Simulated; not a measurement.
17O NMR of the central transition in K2BiI5O15

Cell: a measured structure from the Crystallography Open Database (COD), ions relaxed with PBE at fixed cell.

Space group Aem2 (No. 39); a = 8.2115, b = 23.2072, c = 8.1977 Å.

| site | Wyckoff | site symmetry | x | y | z |
| --- | --- | --- | --- | --- | --- |
| K1 | 4a | ..2 | 0.0000 | 0.0000 | 0.2463 |
| K3 | 4c | .m. | 0.5093 | 0.7500 | 0.7380 |
| Bi | 4b | ..2 | 0.5000 | 0.0000 | 0.3166 |
| I7 | 8d | 1 | 0.2636 | 0.1069 | 0.4789 |
| I11 | 8d | 1 | 0.7567 | 0.1369 | 0.4691 |
| I15 | 4c | .m. | 0.0458 | 0.2500 | 0.2769 |
| O17 | 8d | 1 | 0.0565 | 0.0800 | 0.5023 |
| O21 | 8d | 1 | 0.3774 | 0.0418 | 0.5597 |
| O25 | 8d | 1 | 0.3019 | 0.0800 | 0.2679 |
| O29 | 8d | 1 | 0.7166 | 0.0637 | 0.3927 |
| O33 | 8d | 1 | 0.5510 | 0.1667 | 0.4921 |
| O37 | 8d | 1 | 0.8043 | 0.1701 | 0.2694 |
| O41 | 8d | 1 | 0.1911 | 0.1918 | 0.3259 |
| O45 | 4c | .m. | 0.0896 | 0.7500 | 0.5539 |

One atom of each set is listed; the run and its k-mesh use a cell of 46 atoms with edges of 8.21, 12.31, 12.31 Å.

Level of theory: DFT, PBE, plane waves and PAW, scalar-relativistic, 420 eV cutoff, Γ-centred 3×3×3 k-points, Fermi–Dirac smearing 0.02 eV.

17O has I = 5/2 and Q = -25.58 mb (Pyykkö 2018); at 21.1 T its Larmor frequency is ν₀ = 121.8 MHz. Only the quadrupole interaction is simulated: positions count from each site's isotropic chemical shift, and J coupling is left out, as are shift anisotropy and dipolar coupling, which fast spinning averages.

(1) Simulate the second-order pattern (fast magic-angle spinning, Gaussian broadening 0.3 kHz) of site O29 (1 I at 1.84 Å; also 1 Bi at 2.40 Å, 1 K at 3.01 Å).

## Answers

(1) The calculation gives C_Q = -9.31 MHz and η = 0.23, so ν_Q = 1.40 MHz and the centre of gravity lies at -35.6 ppm (-4.34 kHz).

| offset (kHz) | height |
| --- | --- |
| -11.27 | 0 |
| -10.99 | 0 |
| -10.71 | 4 |
| -10.43 | 7 |
| -10.14 | 7 |
| -9.86 | 7 |
| -9.58 | 7 |
| -9.30 | 8 |
| -9.02 | 8 |
| -8.73 | 8 |
| -8.45 | 8 |
| -8.17 | 8 |
| -7.89 | 9 |
| -7.61 | 13 |
| -7.32 | 33 |
| -7.04 | 44 |
| -6.76 | 52 |
| -6.48 | 69 |
| -6.19 | 91 |
| -5.91 | 74 |
| -5.63 | 62 |
| -5.35 | 57 |
| -5.07 | 54 |
| -4.78 | 53 |
| -4.50 | 52 |
| -4.22 | 52 |
| -3.94 | 53 |
| -3.66 | 55 |
| -3.37 | 58 |
| -3.09 | 62 |
| -2.81 | 69 |
| -2.53 | 86 |
| -2.25 | 100 |
| -1.96 | 79 |
| -1.68 | 66 |
| -1.40 | 59 |
| -1.12 | 50 |
| -0.84 | 17 |
| -0.55 | 0 |
| -0.27 | 0 |

At O29 V_zz points along its bond to I (within 4°).

Without spin–orbit coupling the gradients at and beside I can be off by some per cent, at some sites by more.

Timing: the run behind this (46 atoms in its input) took 9.6 min (wall time) on 4 threads of Arm Neoverse V2. The command was `dft run input.yaml --threads 4 --pin off --max-ram 8192MiB --backend cpu --events-out ev --progress --plain --runs-dir out`. The host was shared, and the program was a development build.
